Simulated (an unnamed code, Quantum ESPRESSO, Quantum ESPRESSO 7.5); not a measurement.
## Tuning the work function of Ti(0001)

Aim: how a monolayer of each of several elements shifts the work function of Ti(0001).

Calculated with Quantum ESPRESSO 7.5; plane-wave DFT, PBE, GBRV ultrasoft pseudopotentials (geometry by the unnamed code with PAW datasets; geometry under PBE).

**What experiment says.**

“Anisotropic work function of elemental crystals” (2019, arxiv:1902.07811) quotes from earlier work for Ti (polycrystalline sample, no single face): work function, loosely compared (polycrystalline sample, no single face) 4.33 eV.

## 1. The structure

The cell holds 4 atoms: 4 Ti. Cell: a = 2.950 Å, b = 2.950 Å, c = 23.027 Å, α = 90.0°, β = 90.0°, γ = 60.0°. It derives from Ti. Vacuum lies along c.

This is the clean slab. Each overlayer is one atom a surface cell, set on the fcc site and held there by symmetry.

## 2. Relaxation with the unnamed code, clean face

A relaxation in the unnamed code fixes the structure of this slab for the runs on it.

Contents of input.yaml:

```yaml
crystal:
  lattice:
    - [2.95, 0.0, 0.0]
    - [1.475, 2.5547749412, 0.0]
    - [0.0, 0.0, 23.0269]
  atoms:
    - { symbol: Ti, position: [0.6666666667, 0.6666666667, 0.3474197569] }
    - { symbol: Ti, position: [0.0, 0.0, 0.449139919] }
    - { symbol: Ti, position: [0.6666666667, 0.6666666667, 0.550860081] }
    - { symbol: Ti, position: [0.0, 0.0, 0.6525802431] }
kpoints:
  mp_grid: { grid: [12, 12, 1] }
hamiltonian:
  xc: pbe
scf:
  occupations: { method: fermi_dirac, width: 0.1 }
  convergence: { dr2_threshold: 1.0e-08 }
efield:
  axis: 3
  dipole_correction: true
  ramp_position: 0.97
  ramp_width: 0.04
relax:
  f_tol: 0.01
  constraints: [{ sites: [0, 1] }]
output:
  write_potential: true
  write_density: true
  volumetric_format: npy
```

Started as:

```sh
dft run input.yaml --threads 2 --pin off --max-ram 4096MiB --backend cpu --events-out ev --progress --plain --runs-dir out
```

Numbers of over 12 decimals in the logs are rounded to 6 here.

The program printed:

```text
Engine: dft, aarch64-unknown-linux-gnu
Pseudopotentials: kind: paw
Pseudopotential: Ti, paw, valence charge 12, recommended cutoff 420 eV (normal), Ti.paw
Functional definition: PBE
  parameter kappa = 0.804
  parameter beta = 0.066725
  exchange = pbe_x(kappa = kappa, mu = beta*pi^2/3)
  correlation = pbe_c(beta = beta)
Crystal: 4 atoms, lattice volume = 173.544 Å³
Basis set: ecut = 420 eV, 3341 PW (Γ), exchange–correlation on 40×40×320 points (8 copies of the dense FFT grid, shifted against one another)
Bands: 29, of which v1, the nominal top of the filled ones, is band 24 counted from 1 (23 counted from 0)
Symmetry: 6 space group operations
k-points: 19 of 144 (time reversal used)
Non-local potential: Ti, projectors of the file, l = 0: 3, l = 1: 2, l = 2: 3, l = 3: 1
PAW form: soft (Blöchl's): semilocal exchange-correlation on the pseudo side does not see the compensation charge
PAW one-centre angular grid: Ti, 590 points (default); XC on 64 Gauss nodes
Initial density: superposition of atomic densities (neutral atoms: chi_scale 0, normalization atom), corrected by the library's trained network
Initial wavefunctions: pseudopotential atomic-orbital guess
Functional: x = pbe(κ = 0.804, μ = 0.219515), c = pbe(β = 0.066725)
SCF iter   1: F=—  HF=-9996.828355 eV  |F-HF|=—  |Δ(HF+E_count)|=         —  Δρ=6.50e-3  dr2=4.00e-1  ethr=1.77e-3  p=-0.001 e·Å  D=-1.05e-3 V/Å  ΔV_dip=0.02 eV  dr2_dipole=4.21e-3  V_vac-E_F(+/−)=4.11/4.08 eV  ⟨swp⟩=6.5  Hψ=5522  notcnv=0
efield: sawtooth ramp at fractional position 0.9700 (set: `efield.ramp_position`, or a place that a band, a saddle search or an elastic batch's reference lends), width 0.0400; the density the first Hamiltonian is built on has a dipole p = -0.001 e·Å; the dipole correction subtracts the counter field D = -1.05e-3 V/Å, which shifts the + side's vacuum level by +0.02 eV against the − side's; the planar-averaged density in the ramp window peaks in size at 9.6e-5 e/Å³
automatic band count: the SCF goes on with 34 bands, as 29 were too few: the levels above may hold too much charge
preconditioner: auto → LDOS  [metal: Δε(μ)=0.033 eV  Ē_g=2.762 eV  σ=0.100 eV  W_gap=0.08  n_scr=16 (ndim 8)  ℏωp=11.3 eV  f_vac=0.514  D(μ)=8.40/eV (n_scr^D=98)  β→1.0]
SCF iter   2: F=—  HF=-9996.820546 eV  |F-HF|=—  |Δ(HF+E_count)|=   7.81e-3  Δρ=2.21e-3  dr2=1.91e-2  ethr=8.33e-4  p=-0.000 e·Å  D=-2.24e-4 V/Å  ΔV_dip=0.01 eV  dr2_dipole=1.72e-4  V_vac-E_F(+/−)=4.36/4.36 eV  ⟨swp⟩=1.9  Hψ=856  notcnv=0
SCF iter   3: F=—  HF=-9996.820388 eV  |F-HF|=—  |Δ(HF+E_count)|=   1.59e-4  Δρ=7.28e-4  dr2=2.50e-3  ethr=3.98e-5  p=-0.000 e·Å  D=-1.06e-4 V/Å  ΔV_dip=0.00 eV  dr2_dipole=1.49e-5  V_vac-E_F(+/−)=4.36/4.36 eV  ⟨swp⟩=2.0  Hψ=804  notcnv=0
SCF iter   4: F=—  HF=-9996.820272 eV  |F-HF|=—  |Δ(HF+E_count)|=   1.16e-4  Δρ=1.88e-4  dr2=7.33e-5  ethr=5.20e-6  p=-0.000 e·Å  D=-4.30e-5 V/Å  ΔV_dip=0.00 eV  dr2_dipole=1.02e-6  V_vac-E_F(+/−)=4.39/4.39 eV  ⟨swp⟩=2.0  Hψ=792  notcnv=0
SCF iter   5: F=—  HF=-9996.820322 eV  |F-HF|=—  |Δ(HF+E_count)|=   5.01e-5  Δρ=1.05e-4  dr2=3.95e-5  ethr=1.53e-7  p=-0.000 e·Å  D=-1.27e-5 V/Å  ΔV_dip=0.00 eV  dr2_dipole=8.90e-8  V_vac-E_F(+/−)=4.40/4.40 eV  ⟨swp⟩=3.4  Hψ=1234  notcnv=0
SCF iter   6: F=—  HF=-9996.820329 eV  |F-HF|=—  |Δ(HF+E_count)|=   6.35e-6  Δρ=3.58e-5  dr2=7.00e-6  ethr=8.22e-8  p=0.000 e·Å  D=1.57e-6 V/Å  ΔV_dip=-0.00 eV  dr2_dipole=1.89e-9  V_vac-E_F(+/−)=4.41/4.41 eV  ⟨swp⟩=2.2  Hψ=881  notcnv=0
SCF iter   7: F=—  HF=-9996.820329 eV  |F-HF|=—  |Δ(HF+E_count)|=   3.73e-7  Δρ=1.01e-5  dr2=2.75e-7  ethr=1.46e-8  p=0.000 e·Å  D=4.73e-6 V/Å  ΔV_dip=-0.00 eV  dr2_dipole=1.08e-8  V_vac-E_F(+/−)=4.41/4.41 eV  ⟨swp⟩=1.5  Hψ=661  notcnv=0
SCF iter   8: F=—  HF=-9996.820329 eV  |F-HF|=—  |Δ(HF+E_count)|=   2.73e-7  Δρ=4.86e-6  dr2=6.35e-8  ethr=5.72e-10  p=0.000 e·Å  D=4.07e-6 V/Å  ΔV_dip=-0.00 eV  dr2_dipole=2.87e-11  V_vac-E_F(+/−)=4.41/4.41 eV  ⟨swp⟩=2.4  Hψ=1003  notcnv=0
SCF iter   9: F=-9996.820329 eV  HF=-9996.820329 eV  |F-HF|=2.91e-9  |Δ(HF+E_count)|=   1.92e-8  Δρ=1.40e-6  dr2=3.36e-9  ethr=2.08e-11  p=0.000 e·Å  D=2.90e-6 V/Å  ΔV_dip=-0.00 eV  dr2_dipole=5.45e-11  V_vac-E_F(+/−)=4.41/4.41 eV  ⟨swp⟩=7.4  Hψ=4118  notcnv=0
SCF 1 converged in 9 iterations: F = -9996.820329 eV  dr2 = 3.36e-9
  greatest PAW one-centre occupation: 0.999 electrons in one spin orbital (limit 2), on the Ti atom at site 2 (counted from 0), in its partial waves of l = 0
relax step   1: F+E_penalty+E_count = -9996.82032937 eV  Δ(F+E_penalty+E_count) = +0.000e0 eV  max|allowed force component| = 6.136e-1 eV/Å  Δτ_max = 0.0000 Å  (9 SCF iters, accepted)
Bands: 34, of which v1, the nominal top of the filled ones, is band 24 counted from 1 (23 counted from 0)
Initial density: handed on by an earlier stage of this run
Initial wavefunctions: those handed on with the density
SCF iter   1: F=—  HF=-9997.020487 eV  |F-HF|=—  |Δ(HF+E_count)|=         —  Δρ=1.61e-2  dr2=3.22e0  ethr=3.10e-3  p=0.000 e·Å  D=7.82e-6 V/Å  ΔV_dip=-0.00 eV  dr2_dipole=2.22e-1  V_vac-E_F(+/−)=4.45/4.45 eV  ⟨swp⟩=4.7  Hψ=1827  notcnv=0
efield: sawtooth ramp at fractional position 0.9700 (set: `efield.ramp_position`, or a place that a band, a saddle search or an elastic batch's reference lends), width 0.0400; the density the first Hamiltonian is built on has a dipole p = 0.000 e·Å; the dipole correction subtracts the counter field D = 7.82e-6 V/Å, which shifts the + side's vacuum level by -0.00 eV against the − side's; the planar-averaged density in the ramp window peaks in size at 9.1e-6 e/Å³
preconditioner: auto → LDOS  [metal: Δε(μ)=0.007 eV  Ē_g=2.864 eV  σ=0.100 eV  W_gap=0.02  n_scr=16 (ndim 8)  ℏωp=11.3 eV  f_vac=0.526  D(μ)=7.32/eV (n_scr^D=74)  β→1.0]
SCF iter   2: F=—  HF=-9996.900638 eV  |F-HF|=—  |Δ(HF+E_count)|=   1.20e-1  Δρ=7.68e-3  dr2=5.23e-1  ethr=3.10e-3  p=0.018 e·Å  D=1.89e-2 V/Å  ΔV_dip=-0.43 eV  dr2_dipole=9.42e-2  V_vac-E_F(+/−)=4.00/4.43 eV  ⟨swp⟩=2.1  Hψ=1127  notcnv=0
SCF iter   3: F=—  HF=-9996.865224 eV  |F-HF|=—  |Δ(HF+E_count)|=   3.54e-2  Δρ=2.55e-3  dr2=6.40e-2  ethr=1.09e-3  p=0.007 e·Å  D=7.59e-3 V/Å  ΔV_dip=-0.17 eV  dr2_dipole=1.08e-2  V_vac-E_F(+/−)=4.26/4.43 eV  ⟨swp⟩=2.1  Hψ=988  notcnv=0
SCF iter   4: F=—  HF=-9996.859757 eV  |F-HF|=—  |Δ(HF+E_count)|=   5.47e-3  Δρ=1.04e-3  dr2=8.18e-3  ethr=1.33e-4  p=0.007 e·Å  D=7.33e-3 V/Å  ΔV_dip=-0.17 eV  dr2_dipole=2.75e-3  V_vac-E_F(+/−)=4.26/4.43 eV  ⟨swp⟩=2.1  Hψ=992  notcnv=0
[...]
SCF iter   3: F=—  HF=-9996.876846 eV  |F-HF|=—  |Δ(HF+E_count)|=   4.61e-3  Δρ=1.06e-3  dr2=7.73e-3  ethr=2.87e-4  p=0.001 e·Å  D=1.44e-3 V/Å  ΔV_dip=-0.03 eV  dr2_dipole=3.79e-4  V_vac-E_F(+/−)=4.39/4.43 eV  ⟨swp⟩=2.0  Hψ=893  notcnv=0
SCF iter   4: F=—  HF=-9996.876351 eV  |F-HF|=—  |Δ(HF+E_count)|=   4.95e-4  Δρ=2.15e-4  dr2=1.48e-4  ethr=1.61e-5  p=0.001 e·Å  D=1.45e-3 V/Å  ΔV_dip=-0.03 eV  dr2_dipole=3.33e-5  V_vac-E_F(+/−)=4.39/4.43 eV  ⟨swp⟩=2.0  Hψ=771  notcnv=0
SCF iter   5: F=—  HF=-9996.876368 eV  |F-HF|=—  |Δ(HF+E_count)|=   1.71e-5  Δρ=8.52e-5  dr2=3.83e-5  ethr=3.09e-7  p=0.002 e·Å  D=1.69e-3 V/Å  ΔV_dip=-0.04 eV  dr2_dipole=6.52e-6  V_vac-E_F(+/−)=4.39/4.42 eV  ⟨swp⟩=2.4  Hψ=1015  notcnv=0
SCF iter   6: F=—  HF=-9996.876385 eV  |F-HF|=—  |Δ(HF+E_count)|=   1.72e-5  Δρ=3.13e-5  dr2=5.45e-6  ethr=7.98e-8  p=0.002 e·Å  D=1.92e-3 V/Å  ΔV_dip=-0.04 eV  dr2_dipole=1.39e-7  V_vac-E_F(+/−)=4.38/4.42 eV  ⟨swp⟩=2.0  Hψ=780  notcnv=0
SCF iter   7: F=—  HF=-9996.876387 eV  |F-HF|=—  |Δ(HF+E_count)|=   1.66e-6  Δρ=1.33e-5  dr2=9.20e-7  ethr=1.14e-8  p=0.002 e·Å  D=2.06e-3 V/Å  ΔV_dip=-0.05 eV  dr2_dipole=1.31e-7  V_vac-E_F(+/−)=4.38/4.42 eV  ⟨swp⟩=2.1  Hψ=803  notcnv=0
SCF iter   8: F=—  HF=-9996.876387 eV  |F-HF|=—  |Δ(HF+E_count)|=   1.42e-7  Δρ=5.08e-6  dr2=2.15e-7  ethr=1.92e-9  p=0.002 e·Å  D=2.13e-3 V/Å  ΔV_dip=-0.05 eV  dr2_dipole=2.25e-8  V_vac-E_F(+/−)=4.37/4.42 eV  ⟨swp⟩=2.0  Hψ=786  notcnv=0
SCF iter   9: F=-9996.876387 eV  HF=-9996.876387 eV  |F-HF|=4.90e-9  |Δ(HF+E_count)|=   1.65e-8  Δρ=1.51e-6  dr2=6.13e-9  ethr=2.08e-11  p=0.002 e·Å  D=2.17e-3 V/Å  ΔV_dip=-0.05 eV  dr2_dipole=1.48e-10  V_vac-E_F(+/−)=4.37/4.42 eV  ⟨swp⟩=8.7  Hψ=4664  notcnv=0
SCF 3 converged in 9 iterations: F = -9996.876387 eV  dr2 = 6.13e-9
relax step   3: F+E_penalty+E_count = -9996.87638692 eV  Δ(F+E_penalty+E_count) = -1.674e-2 eV  max|allowed force component| = 1.191e-2 eV/Å  Δτ_max = 0.0899 Å  (9 SCF iters, accepted)
[...]
relax step   4: F+E_penalty+E_count = -9996.87645066 eV  Δ(F+E_penalty+E_count) = -6.374e-5 eV  max|allowed force component| = 1.067e-2 eV/Å  Δτ_max = 0.0127 Å  (8 SCF iters, accepted)
SCF iter   1: F=—  HF=-9996.876548 eV  |F-HF|=—  |Δ(HF+E_count)|=         —  Δρ=5.85e-4  dr2=7.30e-3  ethr=1.38e-4  p=0.002 e·Å  D=2.17e-3 V/Å  ΔV_dip=-0.05 eV  dr2_dipole=1.72e-3  V_vac-E_F(+/−)=4.37/4.42 eV  ⟨swp⟩=1.2  Hψ=956  notcnv=0
efield: sawtooth ramp at fractional position 0.9700 (set: `efield.ramp_position`, or a place that a band, a saddle search or an elastic batch's reference lends), width 0.0400; the density the first Hamiltonian is built on has a dipole p = 0.002 e·Å; the dipole correction subtracts the counter field D = 2.17e-3 V/Å, which shifts the + side's vacuum level by -0.05 eV against the − side's; the planar-averaged density in the ramp window peaks in size at 9.2e-6 e/Å³
preconditioner: auto → LDOS  [metal: Δε(μ)=0.011 eV  Ē_g=2.805 eV  σ=0.100 eV  W_gap=0.03  n_scr=16 (ndim 8)  ℏωp=11.3 eV  f_vac=0.518  D(μ)=7.84/eV (n_scr^D=86)  β→1.0]
SCF iter   2: F=—  HF=-9996.876457 eV  |F-HF|=—  |Δ(HF+E_count)|=   9.14e-5  Δρ=1.63e-4  dr2=1.85e-4  ethr=1.52e-5  p=0.002 e·Å  D=2.03e-3 V/Å  ΔV_dip=-0.05 eV  dr2_dipole=3.36e-6  V_vac-E_F(+/−)=4.38/4.42 eV  ⟨swp⟩=1.0  Hψ=798  notcnv=0
SCF iter   3: F=—  HF=-9996.876459 eV  |F-HF|=—  |Δ(HF+E_count)|=   2.42e-6  Δρ=6.43e-5  dr2=2.82e-5  ethr=3.86e-7  p=0.002 e·Å  D=2.13e-3 V/Å  ΔV_dip=-0.05 eV  dr2_dipole=3.78e-6  V_vac-E_F(+/−)=4.37/4.42 eV  ⟨swp⟩=1.8  Hψ=689  notcnv=0
SCF iter   4: F=—  HF=-9996.876472 eV  |F-HF|=—  |Δ(HF+E_count)|=   1.31e-5  Δρ=8.16e-6  dr2=7.04e-7  ethr=5.87e-8  p=0.002 e·Å  D=2.14e-3 V/Å  ΔV_dip=-0.05 eV  dr2_dipole=1.26e-7  V_vac-E_F(+/−)=4.37/4.42 eV  ⟨swp⟩=1.9  Hψ=784  notcnv=0
SCF iter   5: F=—  HF=-9996.876471 eV  |F-HF|=—  |Δ(HF+E_count)|=   6.48e-7  Δρ=4.08e-6  dr2=1.86e-7  ethr=1.47e-9  p=0.002 e·Å  D=2.16e-3 V/Å  ΔV_dip=-0.05 eV  dr2_dipole=4.11e-8  V_vac-E_F(+/−)=4.37/4.42 eV  ⟨swp⟩=2.1  Hψ=800  notcnv=0
SCF iter   6: F=-9996.876471 eV  HF=-9996.876471 eV  |F-HF|=1.20e-9  |Δ(HF+E_count)|=   9.71e-9  Δρ=1.23e-6  dr2=6.22e-9  ethr=2.08e-11  p=0.002 e·Å  D=2.18e-3 V/Å  ΔV_dip=-0.05 eV  dr2_dipole=3.16e-10  V_vac-E_F(+/−)=4.37/4.42 eV  ⟨swp⟩=8.9  Hψ=4304  notcnv=0
SCF 5 converged in 6 iterations: F = -9996.876471 eV  dr2 = 6.22e-9
relax step   5: F+E_penalty+E_count = -9996.87647138 eV  Δ(F+E_penalty+E_count) = -2.072e-5 eV  max|allowed force component| = 6.203e-4 eV/Å  Δτ_max = 0.0037 Å  (6 SCF iters, accepted)
NSCF: frozen V_eff on 19 k-points
the band table was solved once a step of the walk had ended and its energy, with any forces and stress, was formed, with the checks that follow a solve (2853 applications of the Hamiltonian). They found nothing against the state; the energy, forces and stress were not computed again (output.eigenvalues in the input reference)
WARN: The output density's exchange-correlation potential varies sharply where the density is thin. Do not read a vacuum level from v_tot or v_xc, or from such a field of the output density. On a cell that repeats whose density bears no net charge and no dipole along the vacuum's axis use v_es (v_loc + v_h of the components); under efield.dipole_correction with no amplitude use v_es + v_field, which holds any externa [...]
SCF converged after 6 iterations
Free energy (F): -9996.876471 eV
Harris-Foulkes:  -9996.876471 eV  (|F-HF|=1.20e-9)
Internal energy: -9996.623682 eV  (E = F + TS)
E sigma→0 (E₀):  -9996.750077 eV
Entropy (-TS):   -0.252790 eV (-63.197 meV/atom)
Fermi energy:    2.869728 eV
Dipole field:    D = 0.002204 V/Å  (p = 0.002114 e·Å, saw-weighted, corrected)
Work function:   Φ+ = 4.3730 eV   Φ− = 4.4237 eV
Levels:          The Fermi level and band energies are counted from a zero that moves with the ramp; work functions are not
--- Per-component energies (eV) ---
  E_band       = -1132.836990
  E_kinetic    = 1085.812901
  E_local      = -42339.560665  (includes V_loc(G=0)·N_el)
  E_nonlocal   = 34.284558
  E_hartree    = 20627.390648
  E_xc         = -386.999383
  E_vxc        = -483.849829  (∫ρ·V_xc dr)
  E_paw        = -4190.786085  (= ΣΔE_a)
  E_vpaw       = -684.275902  (= ΣTr[D̂ρ^β])
  E_aug_tail   = 0.000482  (compensation charges beyond the density's cutoff)
  E_efield     = 0.000002  (sawtooth field / dipole correction)
  E_vefield    = -0.022917  (∫n·V_field dr)
  E_ewald      = 15173.233860
  E_smearing   = -0.252790  (= −TS)
  E_closure    = 0.000000  (closes the sum)
  Σ components = -9996.876471   (vs F -9996.876471, Δ=0.00e0)
--- Forces (eV/Å), atoms counted from 1 ---
  atom   1  Ti     0.00000000     0.00000000     0.60372666
  atom   2  Ti     0.00000000    -0.00000000    -0.60435130
  atom   3  Ti    -0.00000000     0.00000000     0.00004040
  atom   4  Ti     0.00000000    -0.00000000     0.00062027
  max |Σ_I F_I| component: 3.60e-5 eV/Å
--- Band table (eV; the first three rows and the last of 19) ---
  k-point 0: bands = [... 20 lower, 2.6354, 2.8616, 3.2979, 3.3853, 3.5137, 3.5137, 3.5864, 3.5864, ... 6 higher]
  k-point 1: bands = [... 20 lower, 2.5737, 2.8292, 3.1250, 3.2232, 3.4245, 3.5163, 3.6175, 3.6721, ... 6 higher]
  k-point 2: bands = [... 20 lower, 2.3316, 2.5988, 2.7317, 3.0357, 3.1413, 3.3073, 3.5839, 3.8217, ... 6 higher]
  k-point 18: bands = [... 20 lower, 1.7011, 2.0889, 2.1732, 2.8183, 2.8267, 2.9601, 2.9973, 3.1507, ... 6 higher]
--- Relaxed structure (5 steps of the walk, 5 accepted, 0 SCFs on fresh bases) ---
  F+E_penalty+E_count = -9996.87647138 eV   max|allowed force component| = 6.203e-4 eV/Å
  atoms:
    - { symbol: Ti, position: [0.666667, 0.666667, 0.3474197569] }
    - { symbol: Ti, position: [0.0, 0.0, 0.449140] }
    - { symbol: Ti, position: [0.666667, 0.666667, 0.553490] }
    - { symbol: Ti, position: [-5.002479976151298e-18, 0, 0.647581] }
```

Run time: 24 s. Hardware: 2 threads of Arm Neoverse V2, shared host; peak memory 0.41 GiB.

The steps of the relaxation:

```csv
step,energy less that of the first step (eV),largest force component (eV/Å)
1,0.0000,0.6136
2,-0.0393,0.4318
3,-0.0561,0.0119
4,-0.0561,0.0107
5,-0.0561,0.0006
```

The atoms that moved most (Å):

```csv
atom,dx,dy,dz,length
Ti4,0.000,0.000,-0.115,0.115
Ti3,0.000,0.000,0.061,0.061
```

The relaxation lowers the energy by 14 meV an atom. Held were the atoms numbered 1 and 2; the forces quoted are those on the free ones.

Read from the output:

- free energy: -9996.8765 eV
- energy at zero smearing: -9996.7501 eV
- smearing term TS: 0.2528 eV
- Fermi energy: 2.870 eV
- symmetry operations: 6
- work function of the upper face: 4.373 eV
- work function of the lower face: 4.424 eV
- dipole along the normal: 0.002114 e·Å

(Part 1 of 9 ends here.)

[Logs are printed without paths, hosts, clocks, repeated set-up lines and the standing remarks that a program may print on its own settings, such as how far it seeks lower states.]

[Hosts, paths, dates, database ids (printed as entryN), source tags and the programs' standing remarks are cut or masked in the printed files.]

[Maps of the electrostatic potential energy from the unnamed code leave out the sawtooth potential of an applied field or a dipole correction, so their vacuum need not be flat; planar profiles and work functions include it.]
